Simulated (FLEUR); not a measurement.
# IrRu in FLEUR: single point with PBE

Aim: the single point of IrRu with PBE.

All numbers are computed with FLEUR MaX-R8.1 (later development tree); they aren't measurements. Logs are shortened: lines on timing, memory, paths and dates and some standing lists are left out, and cuts for length are marked.

## 1. The undisturbed slab

The cell holds a slab with vacuum, 6 atoms: a = 2.725 Å, b = 2.725 Å, c = 25.827 Å, α = 90.00°, β = 90.00°, γ = 120.00°.

## 2. Single point, PBE (the (0 0 1) slab of IrRu, cut from the database cell, not relaxed)

The input, inp.xml:

```xml
<?xml version="1.0" encoding="UTF-8" standalone="no"?>
<fleurInput fleurInputVersion="0.39">
   <comment>
      IrRu                                                                                                
   </comment>
   <calculationSetup>
      <cutoffs Kmax="4.39" Gmax="13.6" GmaxXC="13.6" numbands="0"/>
      <scfLoop itmax="90" minDistance="0.0001" maxIterBroyd="40" imix="Anderson" alpha="0.05" precondParam="0.0" spinf="2.0" sdNocoIR="T"/>
      <coreElectrons ctail="T" frcor="F" kcrel="0" coretail_lmax="0"/>
      <xcFunctional name="pbe" relativisticCorrections="F"/>
      <magnetism jspins="1"/>
      <soc l_soc="F" theta="0.0" phi="0.0" spav="F"/>
      <expertModes spex="0" secvar="F"/>
      <geometryOptimization l_f="T" forcealpha="1.0" forcemix="BFGS" epsdisp="0.0005" epsforce="0.0002"/>
      <ldaU l_linMix="F" mixParam="0.05" spinf="1.0"/>
   </calculationSetup>
   <cell>
      <bzIntegration valenceElectrons="141.0" mode="hist" fermiSmearingEnergy="0.00183747">
         <kPointListSelection listName="default-1"/>
         <!-- k-points included here -->
         <xi:include xmlns:xi="http://www.w3.org/2001/XInclude" href="kpts.xml"> </xi:include>
      </bzIntegration>
      <!-- symmetry operations included here -->
      <xi:include xmlns:xi="http://www.w3.org/2001/XInclude" href="sym.xml"> </xi:include>
      <filmLattice scale="1.0" dVac="25.94" dTilda="28.44">
         <bravaisMatrixFilm>
            <row-1>    5.1493356626469042     0.0000000000000000</row-1>
            <row-2>   -2.5746678313234521     4.4594554964695678</row-2>
         </bravaisMatrixFilm>
         <vacuumEnergyParameters vacuum="1" spinUp="-.25" spinDown="-.25"/>
         <vacuumEnergyParameters vacuum="2" spinUp="-.25" spinDown="-.25"/>
      </filmLattice>
   </cell>
   <atomSpecies>
      <species name="Iridium (Ir)" element="Ir" atomicNumber="77">
[... 29 lines left out ...]
         <lo type="SCLO" l="1" n="4" eDeriv="0"/>
         <lo type="SCLO" l="1" n="4" eDeriv="1"/>
         <lo type="SCLO" l="2" n="4" eDeriv="2"/>
         <lo type="SCLO" l="3" n="4" eDeriv="2"/>
      </species>
   </atomSpecies>
   <atomGroups>
      <atomGroup species="Iridium (Ir)">
         <filmPos label="                   1">.0000000000 .0000000000 -10.2297905717</filmPos>
         <force calculate="T" relaxXYZ="TTT"/>
      </atomGroup>
      <atomGroup species="Ruthenium (Ru)">
         <filmPos label="                   2">-1.000/3.000 1.000/3.000 -6.1378743332</filmPos>
         <force calculate="T" relaxXYZ="TTT"/>
      </atomGroup>
      <atomGroup species="Iridium (Ir)">
         <filmPos label="                   3">.0000000000 .0000000000 -2.0459580948</filmPos>
         <force calculate="T" relaxXYZ="TTT"/>
      </atomGroup>
      <atomGroup species="Ruthenium (Ru)">
         <filmPos label="                   4">-1.000/3.000 1.000/3.000 2.0459581436</filmPos>
         <force calculate="T" relaxXYZ="TTT"/>
      </atomGroup>
      <atomGroup species="Iridium (Ir)">
         <filmPos label="                   5">.0000000000 .0000000000 6.1378743820</filmPos>
         <force calculate="T" relaxXYZ="TTT"/>
      </atomGroup>
      <atomGroup species="Ruthenium (Ru)">
         <filmPos label="                   6">-1.000/3.000 1.000/3.000 10.2297906205</filmPos>
         <force calculate="T" relaxXYZ="TTT"/>
      </atomGroup>
   </atomGroups>
   <output dos="F" band="F" slice="F">
      <checks vchk="F" cdinf="F"/>
      <bandDOS minEnergy="-.5*Htr" maxEnergy="0.5*Htr" sigma="0.015" storeEVData="T"/>
      <vacuumDOS vacdos="F" integ="F" star="F" nstars="0" locx1="0.0" locy1="0.0" locx2="0.0" locy2="0.0" nstm="0" tworkf="0.0"/>
      <unfoldingBand unfoldBand="F" supercellX="1" supercellY="1" supercellZ="1"/>
      <plotting iplot="0" polar="F">
         <plot TwoD="T" vec1="  1.0  0.0  0.0" vec2="  0.0  1.0  0.0" vec3="  0.0  0.0  1.0" zero="  0.0  0.0 -0.5" file="plot"/>
      </plotting>
      <chargeDensitySlicing numkpt="0" minEigenval="0.0" maxEigenval="0.0" nnne="0" pallst="F"/>
      <specialOutput eonly="F"/>
      <moessbauerParams electricFieldGradient="T" isomerShift="T" coreHyperfine="T" valenceHyperfine="T"/>
      <magneticCircularDichroism mcd="F" energyLo="-10.0" energyUp="0.0"/>
   </output>
  <!-- We include the file relax.xml here to enable relaxations (see documentation) -->
  <xi:include xmlns:xi="http://www.w3.org/2001/XInclude" href="relax.xml"> <xi:fallback/> </xi:include>
</fleurInput>
```

The input, crystal.txt:

```
IrRu
&input film=T /
2.7249110840  0.0000000000  0.0000000000
-1.3624555420  2.3598422218  0.0000000000
0.0000000000  0.0000000000  25.8267441115
1.8897261246
1.0 1.0 1.0

6
77 0.0000000000  0.0000000000  -10.2297905717
44 0.6666666700  0.3333333400  -6.1378743332
77 0.0000000000  0.0000000000  -2.0459580948
44 0.6666666700  0.3333333400  2.0459581436
77 0.0000000000  0.0000000000  6.1378743820
44 0.6666666700  0.3333333400  10.2297906205

&kpt div1=11 div2=11 div3=1 gamma=T /
```

Potentials or basis: all-electron, FLAPW.

On the command line:

```console
> inpgen -f crystal.txt -profile fastHighL
> # inp.xml edited to the form shown
> mpirun -n 4 fleur_MPI -pe_per_kpt 1
```

What it wrote:

```text
Welcome to FLEUR        (www.flapw.de)
      MaX-Release 8.1          (www.max-centre.eu)

 ========== k-point set info ==========
 Selected k-point list: default-1
 k-point list type: mesh
 11 x 11 x 1
 Number of k points: 16

 ------------Calculation Setup---------------------------
 Number of MPI-tasks      :            4
 Number of PE/node        :            4
 Number of OMP-threads    :            1
 Using exactly            1  PE per kpt
 Using exactly            1  PE per kpt
 k-points in parallel     :            4
 pe's per k-point         :            1
 No of k-point loops      :            4
 Using exactly            1  PE per kpt
 Using exactly            1  PE per kpt
 Eigenvalue solver        :       lapack
 Number of basis functions:         1257
 Approximate size of matrices (H+S) per k-point:         0.047 GB
 --------------------------------------------------------
 Iteration:     1   Distance:      23.73281472 me/bohr^3
 Iteration:     2   Distance:      32.54697583 me/bohr^3
 Iteration:     3   Distance:      43.42267205 me/bohr^3
 Iteration:     4   Distance:      37.75729667 me/bohr^3
 Iteration:     5   Distance:      21.36571309 me/bohr^3
 Iteration:     6   Distance:      18.05022482 me/bohr^3
 Iteration:     7   Distance:      11.31589274 me/bohr^3
 Iteration:     8   Distance:       8.09085128 me/bohr^3
 Iteration:     9   Distance:       7.80941252 me/bohr^3
 Iteration:    10   Distance:       4.78408803 me/bohr^3
[... 20 lines left out ...]
 Iteration:    31   Distance:       0.01198146 me/bohr^3
 Iteration:    32   Distance:       0.00626138 me/bohr^3
 Iteration:    33   Distance:       0.00307200 me/bohr^3
 Iteration:    34   Distance:       0.00271152 me/bohr^3
 Iteration:    35   Distance:       0.00089145 me/bohr^3
 Iteration:    36   Distance:       0.00039297 me/bohr^3
 Iteration:    37   Distance:       0.00022017 me/bohr^3
 Iteration:    38   Distance:       0.00013958 me/bohr^3
 Iteration:    39   Distance:       0.00015146 me/bohr^3
 Iteration:    40   Distance:       0.00004085 me/bohr^3

 Reset of history

 ********************************************************************
 Run finished successfully
 Stop message:
   Structural relaxation: new displacements generated
 ********************************************************************
```

Wall time 7.6 min (4 MPI ranks of Arm Neoverse V1, shared host).

Results:

| Item | Value |
| --- | --- |
| Free energy | -1827786.8288 eV |
| Largest force | 0.495 eV/Å |
| Band gap on the k mesh | none (metal or under the smearing width) |
| Valence electrons inside the program's atomic spheres | Ir 28.76, 28.88, 28.87; Ru 13.77, 13.78, 13.69 (radii Ir 2.34, Ru 2.23 bohr) |
| Work function of the upper face | 5.21 eV |
| Work function of the lower face | 5.35 eV |

Forces in eV/Å, atoms in the order of the input:
```
Ir   0.000  0.000  0.273
Ru   0.000  0.000 -0.346
Ir   0.000  0.000 -0.061
Ru   0.000  0.000 -0.026
Ir   0.000  0.000  0.495
Ru   0.000  0.000 -0.336
```

Levels at points of the mesh, in eV from the Fermi level:
```
           k point  band 67  band 68  band 69  band 70  band 71  band 72  band 73  band 74
(0.00, 0.00, 0.00)    -2.17    -1.59    -1.59    -1.52    -0.90    -0.90    -0.20    -0.20
```

Core levels (eV from the Fermi level):
```
atom                                                                                                                                                                                                           levels
1 Ir  1s1/2 -76017.0, 2s1/2 -13283.7, 2p1/2 -12722.9, 2p3/2 -11095.1, 3s1/2 -3102.9, 3p1/2 -2852.0, 3p3/2 -2495.5, 4s1/2 -657.9, 3d3/2 -2077.5, 3d5/2 -2000.5, 4p1/2 -552.0, 4p3/2 -467.7, 4d3/2 -294.5, 4d5/2 -278.9
2 Ru                                                                                1s1/2 -21923.3, 2s1/2 -3149.1, 2p1/2 -2909.5, 2p3/2 -2778.6, 3s1/2 -552.2, 3p1/2 -459.3, 3p3/2 -437.1, 3d3/2 -272.7, 3d5/2 -268.3
3 Ir  1s1/2 -76017.5, 2s1/2 -13284.2, 2p1/2 -12723.4, 2p3/2 -11095.6, 3s1/2 -3103.4, 3p1/2 -2852.5, 3p3/2 -2496.1, 4s1/2 -658.4, 3d3/2 -2078.0, 3d5/2 -2001.0, 4p1/2 -552.6, 4p3/2 -468.3, 4d3/2 -295.0, 4d5/2 -279.4
4 Ru                                                                                1s1/2 -21923.2, 2s1/2 -3149.0, 2p1/2 -2909.4, 2p3/2 -2778.5, 3s1/2 -552.1, 3p1/2 -459.2, 3p3/2 -437.0, 3d3/2 -272.6, 3d5/2 -268.2
5 Ir  1s1/2 -76017.5, 2s1/2 -13284.3, 2p1/2 -12723.5, 2p3/2 -11095.6, 3s1/2 -3103.4, 3p1/2 -2852.6, 3p3/2 -2496.1, 4s1/2 -658.4, 3d3/2 -2078.0, 3d5/2 -2001.0, 4p1/2 -552.6, 4p3/2 -468.3, 4d3/2 -295.1, 4d5/2 -279.4
6 Ru                                                                                1s1/2 -21922.8, 2s1/2 -3148.6, 2p1/2 -2909.0, 2p3/2 -2778.1, 3s1/2 -551.7, 3p1/2 -458.8, 3p3/2 -436.6, 3d3/2 -272.1, 3d5/2 -267.8
```

Spin-orbit coupling is left out, which matters for the levels of Ir.
